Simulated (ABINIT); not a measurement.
# TePd (P6_3/mmc) in ABINIT: settings compared

Aim: see how the results for TePd move with the level of theory and the settings. Levels: HCTH407, RPBE, PBE. Tasks: band structure.

All numbers are computed with ABINIT 10.8.3 (patched build); they aren't measurements. Logs are shortened: lines on timing, memory, paths and dates and some standing lists are left out, and cuts for length are marked. The log counts tension as positive stress, the text compression.

**1. The crystal as given**

Symmetry: P6_3/mmc, No. 194, hexagonal system. Conventional cell: a = 4.152 Å, b = 4.152 Å, c = 5.672 Å, α = 90.00°, β = 90.00°, γ = 120.00°. Te (site symmetry -6m2) is surrounded by 6 Pd at 2.79 Å. Pd (site symmetry -3m) has 6 Te at 2.79 Å and 2 Pd at 2.84 Å as nearest neighbours.

**2. Band structure, HCTH407**

File run.abi:

```
# Datasets: ground state, then fixed potential
ndtset 2

# Pseudopotentials
pp_dirpath "./"
pseudos "Te.GGA_PBE-JTH.xml, Pd.GGA_PBE-JTH.xml"

# Structure
acell 7.8463318421 7.8463318421 10.7183376063
rprim
     1.0000000000     0.0000000000     0.0000000000
    -0.5000000000     0.8660254038     0.0000000000
     0.0000000000     0.0000000000     1.0000000000
ntypat 2
znucl 52 46
natom 4
typat 1 1 2 2
xred
     0.6666666667     0.3333333333     0.7500000000
     0.3333333333     0.6666666667     0.2500000000
     0.0000000000     0.0000000000     0.5000000000
     0.0000000000     0.0000000000     0.0000000000

# Plane-wave basis
ecut 23.0
pawecutdg 45.0

# Exchange and correlation
ixc 27

# Bands and occupations
occopt 3
tsmear 0.05 eV

# SCF cycle
nstep 100

# Output
iomode 3
prtwf 0
prteig 0
prtebands 0
prtden1 1

# Dataset 1
kptopt1 1
ngkpt1 7 7 5
nshiftk1 1
shiftk1 0.0 0.0 0.0
nband1 29
tolvrs1 1.0e-9

# Dataset 2: bands along G-M-K-G-A-L-H-A
iscf2 -2
getden2 1
nband2 33
nbdbuf2 2
tolwfr2 1.0e-12
kptopt2 -7
ndivsm2 6
prteig2 1
kptbounds2
     0.0000000000     0.0000000000     0.0000000000
     0.5000000000     0.0000000000     0.0000000000
     0.3333333333     0.3333333333     0.0000000000
     0.0000000000     0.0000000000     0.0000000000
     0.0000000000     0.0000000000     0.5000000000
     0.5000000000     0.0000000000     0.5000000000
     0.3333333333     0.3333333333     0.5000000000
     0.0000000000     0.0000000000     0.5000000000
```

Potentials or basis: JTH PAW PBE v2.0.

Command:

```console
> abinit run.abi > log 2>&1
```

run.abo:

```text
.Version 10.8.3 of ABINIT
 DATASET    1 : space group P6_3/m m c (#194); Bravais hP (primitive hexag.)
================================================================================
 Values of the parameters that define the memory need for DATASET  1.
     intxc =       0    ionmov =       0      iscf =       7    lmnmax =      18
     lnmax =       6     mgfft =      48  mpssoang =       3    mqgrid =    3237
     natom =       4  nloc_mem =       2    nspden =       1   nspinor =       1
    nsppol =       1      nsym =      24    n1xccc =       1    ntypat =       2
    occopt =       3   xclevel =       2
       mpw =        3027          nfft =       62208          nkpt =          24
 PAW method is used; the additional fine FFT grid is defined by:
   mgfftf=        72    nfftf =    165888
================================================================================
================================================================================

 DATASET    2 : space group P6_3/m m c (#194); Bravais hP (primitive hexag.)
================================================================================
 Values of the parameters that define the memory need for DATASET  2.
     intxc =       0    ionmov =       0      iscf =      -2    lmnmax =      18
     lnmax =       6     mgfft =      48  mpssoang =       3    mqgrid =    3237
     natom =       4  nloc_mem =       2    nspden =       1   nspinor =       1
    nsppol =       1      nsym =      24    n1xccc =       1    ntypat =       2
    occopt =       3   xclevel =       2
       mpw =        3067          nfft =       62208          nkpt =          64
 PAW method is used; the additional fine FFT grid is defined by:
   mgfftf=        72    nfftf =    165888
================================================================================
================================================================================

--------------------------------------------------------------------------------
------------- Echo of variables that govern the present computation ------------
--------------------------------------------------------------------------------
 -outvars: echo values of preprocessed input variables --------
            acell      7.8463318421E+00  7.8463318421E+00  1.0718337606E+01 Bohr
              amu      1.27600000E+02  1.06420000E+02
             ecut      2.30000000E+01 Hartree
           getden1          0
           getden2          1
             iscf1          7
             iscf2         -2
                       outvar_i_n : Printing only first  50 k-points.
              ixc          27
           jdtset        1    2
                       outvar_i_n : Printing only first  50 k-points.
           kptopt1          1
           kptopt2         -7
[... 1135 lines left out ...]
       0.666666666667      0.333333333333      0.750000000000
       0.333333333333      0.666666666667      0.250000000000
      -0.000000000000     -0.000000000000      0.500000000000
      -0.000000000000     -0.000000000000      0.000000000000

 cartesian coordinates (angstrom) at end:
    1      2.07604999860252     1.19860802556582     4.25392499712802
    2      0.00000000000000     2.39721605113165     1.41797499904267
    3     -0.00000000000000    -0.00000000000000     2.83594999808534
    4     -0.00000000000000    -0.00000000000000     0.00000000000000
 length scales=  7.846331842100  7.846331842100 10.718337606300 bohr
              =  4.152099997205  4.152099997205  5.671899996171 angstroms
 Eigenvalues (hartree) for nkpt=  64  k points:
 kpt#   1, nband= 33, wtk=  1.00000, kpt=  0.0000  0.0000  0.0000 (reduced coord)
  -3.14731   -3.14687   -1.89170   -1.89067   -1.89067   -1.89012   -1.89012   -1.88604
  -0.52386   -0.44091   -0.26264   -0.22753   -0.22753   -0.19160   -0.16330   -0.16330
  -0.14813   -0.14813   -0.10992   -0.10992   -0.06922   -0.06922   -0.04240   -0.01402
   0.03231    0.03231    0.07491    0.09850    0.17775    0.17775    0.29834    0.29834
   0.31792
 kpt#   2, nband= 33, wtk=  1.00000, kpt=  0.0500  0.0000  0.0000 (reduced coord)
  -3.14731   -3.14687   -1.89169   -1.89067   -1.89067   -1.89012   -1.89012   -1.88604
  -0.52304   -0.44122   -0.26151   -0.22723   -0.22663   -0.19182   -0.16447   -0.16383
  -0.14940   -0.14778   -0.11013   -0.10993   -0.07453   -0.06998   -0.04289   -0.01248
   0.02521    0.03167    0.08344    0.10474    0.17667    0.18185    0.28075    0.28827
   0.30566
 kpt#   3, nband= 33, wtk=  1.00000, kpt=  0.1000  0.0000  0.0000 (reduced coord)
  -3.14731   -3.14687   -1.89169   -1.89068   -1.89067   -1.89013   -1.89012   -1.88604
  -0.52061   -0.44214   -0.25812   -0.22634   -0.22399   -0.19268   -0.16807   -0.16524
  -0.15292   -0.14677   -0.11070   -0.10997   -0.08728   -0.07249   -0.04443   -0.00844
   0.01106    0.03044    0.09942    0.12140    0.17597    0.19346    0.25031    0.26902
[... 353 lines left out ...]
  -0.00406   -0.00406    0.15166    0.15166    0.19235    0.19235    0.21304    0.21304
   0.27765
 kpt#  63, nband= 33, wtk=  1.00000, kpt=  0.0278  0.0278  0.5000 (reduced coord)
  -3.14709   -3.14709   -1.89040   -1.89040   -1.89039   -1.89039   -1.88888   -1.88888
  -0.49087   -0.49087   -0.20148   -0.20148   -0.19748   -0.19748   -0.18174   -0.18174
  -0.14327   -0.14327   -0.14300   -0.14300   -0.09441   -0.09441   -0.00405   -0.00405
  -0.00112   -0.00112    0.14851    0.14851    0.19791    0.19791    0.20546    0.20546
   0.25800
 kpt#  64, nband= 33, wtk=  1.00000, kpt=  0.0000  0.0000  0.5000 (reduced coord)
  -3.14709   -3.14709   -1.89039   -1.89039   -1.89039   -1.89039   -1.88888   -1.88888
  -0.49137   -0.49137   -0.19755   -0.19755   -0.19755   -0.19755   -0.18478   -0.18478
  -0.14307   -0.14307   -0.14307   -0.14307   -0.09580   -0.09580   -0.00003   -0.00003
  -0.00003   -0.00003    0.14626    0.14626    0.20307    0.20307    0.20307    0.20307
   0.24836

== END DATASET(S) ==============================================================
================================================================================

 -outvars: echo values of variables after computation  --------
            acell      7.8463318421E+00  7.8463318421E+00  1.0718337606E+01 Bohr
           etotal1    -2.7546711532E+02
            fcart1    -3.4317248841E-29 -1.9813072856E-29 -0.0000000000E+00
                      -3.4317248841E-29 -1.9813072856E-29 -0.0000000000E+00
                       3.4317248841E-29  1.9813072856E-29 -0.0000000000E+00
                       3.4317248841E-29  1.9813072856E-29 -0.0000000000E+00
            rprim      1.0000000000E+00  0.0000000000E+00  0.0000000000E+00
                      -5.0000000000E-01  8.6602540380E-01  0.0000000000E+00
                       0.0000000000E+00  0.0000000000E+00  1.0000000000E+00
           strten1    -2.2626539465E-04 -2.2626539628E-04 -2.1789483815E-04
                       0.0000000000E+00  0.0000000000E+00  0.0000000000E+00
           xangst      2.0760499986E+00  1.1986080256E+00  4.2539249971E+00
                       1.0532756334E-17  2.3972160511E+00  1.4179749990E+00
                      -3.0731713450E-16 -1.3307222275E-16  2.8359499981E+00
                      -3.0731713450E-16 -1.3307222275E-16  7.8713424614E-17
             xred      6.6666666667E-01  3.3333333333E-01  7.5000000000E-01
                       3.3333333333E-01  6.6666666667E-01  2.5000000000E-01
                      -9.2518585385E-17 -3.7007434154E-17  5.0000000000E-01
                      -9.2518585385E-17 -3.7007434154E-17  1.3877787808E-17
 Calculation completed.
```

Wall time 4.8 min (1 thread of Intel Xeon 6975P-C (Granite Rapids), shared host); peak memory 0.2 GiB.

Results:

* Free energy: -7495.8421 eV
* Pressure: 6.6 GPa
* Band gap on the k mesh: none (metal or under the smearing width)
* Valence electrons inside the program's atomic spheres: Te 3.14; Pd 17.01

Levels at the corners of the path, in eV from the Fermi level:
| point | band 20 | band 21 | band 22 | band 23 | band 24 | band 25 | band 26 | band 27 | band 28 | band 29 |
| --- | --- | --- | --- | --- | --- | --- | --- | --- | --- | --- |
| Γ | -2.23 | -1.13 | -1.13 | -0.40 | 0.37 | 1.64 | 1.64 | 2.79 | 3.44 | 5.59 |
| M | -2.86 | -2.39 | -2.24 | -2.21 | -1.66 | 0.77 | 2.08 | 4.24 | 4.38 | 5.16 |
| K | -2.31 | -2.31 | -2.21 | -1.15 | -1.15 | -0.49 | -0.49 | 3.20 | 6.08 | 7.80 |
| Γ | -2.23 | -1.13 | -1.13 | -0.40 | 0.37 | 1.64 | 1.64 | 2.79 | 3.44 | 5.59 |
| A | -3.14 | -1.85 | -1.85 | 0.76 | 0.76 | 0.76 | 0.76 | 4.74 | 4.74 | 6.28 |
| L | -2.85 | -2.65 | -2.65 | -0.46 | -0.46 | 0.37 | 0.37 | 3.62 | 3.62 | 6.95 |
| H | -3.01 | -2.38 | -2.38 | -2.02 | -2.02 | 1.95 | 1.95 | 5.68 | 5.68 | 5.79 |
| A | -3.14 | -1.85 | -1.85 | 0.76 | 0.76 | 0.76 | 0.76 | 4.74 | 4.74 | 6.28 |

Caveat: the PAW data sets were made with another functional, which shifts forces and pressure a little; spin-orbit coupling is left out, which moves the levels of the heavy elements.

**3. Band structure, RPBE**

Changes to run.abi since step 2:

```diff
@@ -8,7 +8,7 @@
 # Structure
-acell 7.8463318421 7.8463318421 10.7183376063
+acell 3*1.0
 rprim
-     1.0000000000     0.0000000000     0.0000000000
-    -0.5000000000     0.8660254038     0.0000000000
-     0.0000000000     0.0000000000     1.0000000000
+     7.8463318421     0.0000000000     0.0000000000
+    -3.9231659210     6.7951227018     0.0000000000
+     0.0000000000     0.0000000000    10.7183376063
 ntypat 2
@@ -28,3 +28,3 @@
 # Exchange and correlation
-ixc 27
+ixc 15
 
@@ -32,3 +32,3 @@
 occopt 3
-tsmear 0.05 eV
+tsmear 0.00183747
 
@@ -43,2 +43,5 @@
 prtden1 1
+prtvha1 1
+prtvclmb1 1
+prtpot1 1
 
@@ -59,3 +62,3 @@
 kptopt2 -7
-ndivsm2 6
+ndivsm2 5
 prteig2 1
```

Potentials or basis: JTH PAW PBE v2.0.

Command:

```console
> abinit run.abi > log 2>&1
```

Run time: 4.5 min. Hardware: 1 thread of Intel Xeon 6975P-C (Granite Rapids), shared host; peak memory 0.23 GiB.

Results (log left out):

| Item | Value |
| --- | --- |
| Free energy | -7457.0372 eV |
| Pressure | 8.1 GPa |
| Band gap on the k mesh | none (metal or under the smearing width) |
| Valence electrons inside the program's atomic spheres | Te 3.08; Pd 16.95 |

Stress tensor (GPa, compression positive):
```
8.21 0.00 0.00
0.00 8.21 0.00
0.00 0.00 7.84
```

Levels at the corners of the path, in eV from the Fermi level:
```
point  band 20  band 21  band 22  band 23  band 24  band 25  band 26  band 27  band 28  band 29
    Γ    -2.20    -1.17    -1.17    -0.33     0.41     1.71     1.71     2.38     3.38     5.28
    M    -2.84    -2.38    -2.21    -2.20    -1.58     0.80     2.16     3.94     4.05     5.02
    K    -2.29    -2.29    -2.24    -1.19    -1.19    -0.50    -0.50     3.00     5.97     7.39
    Γ    -2.20    -1.17    -1.17    -0.33     0.41     1.71     1.71     2.38     3.38     5.28
    A    -3.16    -1.89    -1.89     0.80     0.80     0.80     0.80     4.53     4.53     6.00
    L    -2.84    -2.66    -2.66    -0.49    -0.49     0.41     0.41     3.40     3.40     6.61
    H    -3.01    -2.34    -2.34    -2.01    -2.01     2.02     2.02     5.39     5.39     5.69
    A    -3.16    -1.89    -1.89     0.80     0.80     0.80     0.80     4.53     4.53     6.00
```

Caveat: the PAW data sets were made with another functional, which shifts forces and pressure a little; spin-orbit coupling is left out, which moves the levels of the heavy elements.

**4. Band structure, PBE**

Changes to run.abi since step 3:

```diff
@@ -8,7 +8,7 @@
 # Structure
-acell 3*1.0
+acell 7.8463318421 7.8463318421 10.7183376063
 rprim
-     7.8463318421     0.0000000000     0.0000000000
-    -3.9231659210     6.7951227018     0.0000000000
-     0.0000000000     0.0000000000    10.7183376063
+     1.0000000000     0.0000000000     0.0000000000
+    -0.5000000000     0.8660254038     0.0000000000
+     0.0000000000     0.0000000000     1.0000000000
 ntypat 2
@@ -17,6 +17,6 @@
 typat 1 1 2 2
-xred
-     0.6666666667     0.3333333333     0.7500000000
-     0.3333333333     0.6666666667     0.2500000000
-     0.0000000000     0.0000000000     0.5000000000
+xcart
+     3.9231659214     2.2650409004     8.0387532047
+    -0.0000000004     4.5300818014     2.6795844016
+     0.0000000000     0.0000000000     5.3591688031
      0.0000000000     0.0000000000     0.0000000000
@@ -24,3 +24,3 @@
 # Plane-wave basis
-ecut 23.0
+ecut 625.861884 eV
 pawecutdg 45.0
@@ -28,3 +28,3 @@
 # Exchange and correlation
-ixc 15
+ixc 11
 
@@ -42,6 +42,4 @@
 prtebands 0
+enunit 1
 prtden1 1
-prtvha1 1
-prtvclmb1 1
-prtpot1 1
 
@@ -62,4 +60,5 @@
 kptopt2 -7
-ndivsm2 5
+ndivsm2 6
 prteig2 1
+prtvol2 -3
 kptbounds2
```

Potentials or basis: JTH PAW PBE v2.0.

Command:

```console
> abinit run.abi > log 2>&1
```

run.abo:

```text
.Version 10.8.3 of ABINIT
 DATASET    1 : space group P6_3/m m c (#194); Bravais hP (primitive hexag.)
================================================================================
 Values of the parameters that define the memory need for DATASET  1.
     intxc =       0    ionmov =       0      iscf =      17    lmnmax =      18
     lnmax =       6     mgfft =      48  mpssoang =       3    mqgrid =    3237
     natom =       4  nloc_mem =       2    nspden =       1   nspinor =       1
    nsppol =       1      nsym =      24    n1xccc =       1    ntypat =       2
    occopt =       3   xclevel =       2
       mpw =        3027          nfft =       62208          nkpt =          24
 PAW method is used; the additional fine FFT grid is defined by:
   mgfftf=        72    nfftf =    165888
================================================================================
================================================================================

 DATASET    2 : space group P6_3/m m c (#194); Bravais hP (primitive hexag.)
================================================================================
 Values of the parameters that define the memory need for DATASET  2.
     intxc =       0    ionmov =       0      iscf =      -2    lmnmax =      18
     lnmax =       6     mgfft =      48  mpssoang =       3    mqgrid =    3237
     natom =       4  nloc_mem =       2    nspden =       1   nspinor =       1
[... 1544 lines left out ...]
 -85.16166  -85.16166  -50.93528  -50.93528  -50.93524  -50.93524  -50.90279  -50.90279
 -13.09154  -13.09154   -5.24446   -5.24446   -5.12497   -5.12497   -4.71221   -4.71221
  -3.61089   -3.61089   -3.60245   -3.60245   -2.31284   -2.31284    0.23113    0.23113
   0.31550    0.31550    4.12454    4.12454    5.33195    5.33195    5.60623    5.60623
   6.93058
 kpt#  64, nband= 33, wtk=  1.00000, kpt=  0.0000  0.0000  0.5000 (reduced coord)
 -85.16166  -85.16166  -50.93523  -50.93523  -50.93523  -50.93523  -50.90280  -50.90280
 -13.10612  -13.10612   -5.12682   -5.12682   -5.12682   -5.12682   -4.80201   -4.80201
  -3.60460   -3.60460   -3.60460   -3.60460   -2.35361   -2.35361    0.34724    0.34724
   0.34724    0.34724    4.03931    4.03931    5.53919    5.53919    5.53919    5.53919
   6.61267

== END DATASET(S) ==============================================================
================================================================================

 -outvars: echo values of variables after computation  --------
            acell      7.8463318421E+00  7.8463318421E+00  1.0718337606E+01 Bohr
           etotal1    -2.7432685218E+02
            fcart1    -2.7480609424E-28 -1.5834979322E-28 -0.0000000000E+00
                       2.7426988722E-28  1.5865937248E-28 -0.0000000000E+00
                       2.6810350657E-31 -1.5478963169E-31 -0.0000000000E+00
                       2.6810350657E-31 -1.5478963169E-31 -0.0000000000E+00
            rprim      1.0000000000E+00  0.0000000000E+00  0.0000000000E+00
                      -5.0000000000E-01  8.6602540380E-01  0.0000000000E+00
                       0.0000000000E+00  0.0000000000E+00  1.0000000000E+00
           strten1    -1.9706230309E-04 -1.9706230473E-04 -1.7659512210E-04
                       0.0000000000E+00  0.0000000000E+00  0.0000000000E+00
           xangst      2.0760499986E+00  1.1986080255E+00  4.2539249971E+00
                      -1.3229772119E-11  2.3972160511E+00  1.4179749990E+00
                      -1.3229580079E-11 -2.7371958178E-11  2.8359499981E+00
                      -1.3229580079E-11 -2.7371958178E-11  7.8713424614E-17
             xred      6.6666666666E-01  3.3333333333E-01  7.5000000000E-01
                       3.3333333333E-01  6.6666666666E-01  2.5000000000E-01
                      -6.9923141351E-12 -7.6121516498E-12  5.0000000000E-01
                      -6.9923141351E-12 -7.6121516498E-12  1.3877787808E-17
 Calculation completed.
```

Wall time 5 min (1 thread of Intel Xeon 6975P-C (Granite Rapids), shared host); peak memory 0.22 GiB.

Results:

```
Free energy                                           : -7464.8139 eV
Pressure                                              : 5.6 GPa
Band gap on the k mesh                                : none (metal or under the smearing width)
Valence electrons inside the program's atomic spheres : Te 3.08; Pd 16.95
```

Stress tensor (GPa, compression positive):
```
5.80 0.00 0.00
0.00 5.80 0.00
0.00 0.00 5.20
```

Levels at the corners of the path, in eV from the Fermi level:
```
point  band 21  band 22  band 23  band 24  band 25  band 26  band 27  band 28
    Γ    -1.16    -1.16    -0.32     0.41     1.72     1.72     2.34     3.31
    M    -2.37    -2.20    -2.20    -1.59     0.80     2.17     3.92     4.01
    K    -2.28    -2.23    -1.18    -1.18    -0.51    -0.51     2.99     5.96
    Γ    -1.16    -1.16    -0.32     0.41     1.72     1.72     2.34     3.31
    A    -1.90    -1.90     0.80     0.80     0.80     0.80     4.50     4.50
    L    -2.65    -2.65    -0.49    -0.49     0.41     0.41     3.37     3.37
    H    -2.34    -2.34    -2.00    -2.00     2.03     2.03     5.38     5.38
    A    -1.90    -1.90     0.80     0.80     0.80     0.80     4.50     4.50
```

Caveat: spin-orbit coupling is left out, which moves the levels of the heavy elements.

**5. The runs side by side**

| level | gap on the mesh (eV) | pressure (GPa) |
| --- | --- | --- |
| HCTH407 | none | 6.6 |
| RPBE | none | 8.1 |
| PBE | none | 5.6 |

Alike in all rows: task band structure; potentials or basis JTH PAW PBE v2.0; no spin polarisation; cell as given; k mesh 7 × 7 × 5; cutoff (eV) 626; smearing fermi-dirac 0.05 eV.

Every run on the cell as given and a fine mesh finds a metal. The pressure there spans 5.6 GPa (PBE) to 8.1 GPa (RPBE); a positive pressure means that this level wants a larger cell, a negative one a smaller.

Caveats: spin-orbit coupling is left out, which moves the levels of the heavy elements; the PAW data sets were made with another functional, which shifts forces and pressure a little (some runs).

Absolute energies hang on the potentials; compare differences alone.
